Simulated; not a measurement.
**CaO: a run for elastic constants**

Wanted: a converged run for elastic constants for CaO, and a check of what comes out. The structure is shown as the input types it.

Computed with an electronic-structure code (DFT, PBEsol, PAW with the program's default frozen-core files, scalar-relativistic; elastic constants from stresses of strained cells, unless a step's input says otherwise).

## Step 1: The system as given

Symmetry: Fm-3m, No. 225, cubic system. Conventional cell: a = 4.495 Å, b = 4.495 Å, c = 4.495 Å, α = 90.00°, β = 90.00°, γ = 90.00°. Ca (site symmetry m-3m) is surrounded by 6 O at 2.25 Å. O (site symmetry m-3m) has 6 Ca at 2.25 Å as nearest neighbours.

Structure file:

```
Ca O
1.0
     0.00000    2.24746    2.24746
     2.24746    0.00000    2.24746
     2.24746    2.24746    0.00000
Ca O
1 1
Direct
  0.00000 0.00000 0.00000
  0.50000 0.50000 0.50000
```

## Step 2: Input and run

Input file input.yaml:

```yaml
crystal:
  lattice:
    - [0.0, 2.24746158788, 2.24746158788]
    - [2.24746158788, 0.0, 2.24746158788]
    - [2.24746158788, 2.24746158788, 0.0]
  atoms:
    - { symbol: Ca, position: [0.0, 0.0, 0.0] }
    - { symbol: O, position: [0.5, 0.5, 0.5] }
kpoints:
  mp_grid: { grid: [8, 8, 8] }
scf:
  occupations: { method: fermi_dirac, width: 1.0 }
  max_iter: 75
hamiltonian:
  xc: pbesol
  pseudopotentials: { kind: paw }
elastic:
  mode: relaxed_ion
  stencil: two_point
  amplitude: 0.003
```

On the command line:

```
> dft run input.yaml --threads 1 --pin off --max-ram 2560MiB --backend cpu --events-out ev --progress --plain --runs-dir out
```

**Question.** How will this run end, and is anything wrong with its input?

The run converged and reported no error. It gives a pressure of 31 GPa, which is large; a structure far from rest gives such values too, whatever the setting.

In the input, scf.occupations.method is fermi_dirac; scf.occupations.width is 1.0. A smearing of this width stands for electrons at many thousands of kelvin; it empties bonding states and fills antibonding ones. A Fermi-Dirac width of 1 eV is an electron temperature of 11600 K.

The test: delete scf.occupations.width (the default then holds) and set scf.occupations.method to fixed.

Timing: of two timed runs behind this (inputs of 2 atoms), the shorter took 6.9 s of wall time and the longer 8.3 s, on one thread of Arm Neoverse V1. Of these: PBEsol elastic-constant run, 6.9 s. The hosts were shared with other jobs. The program was a development build.
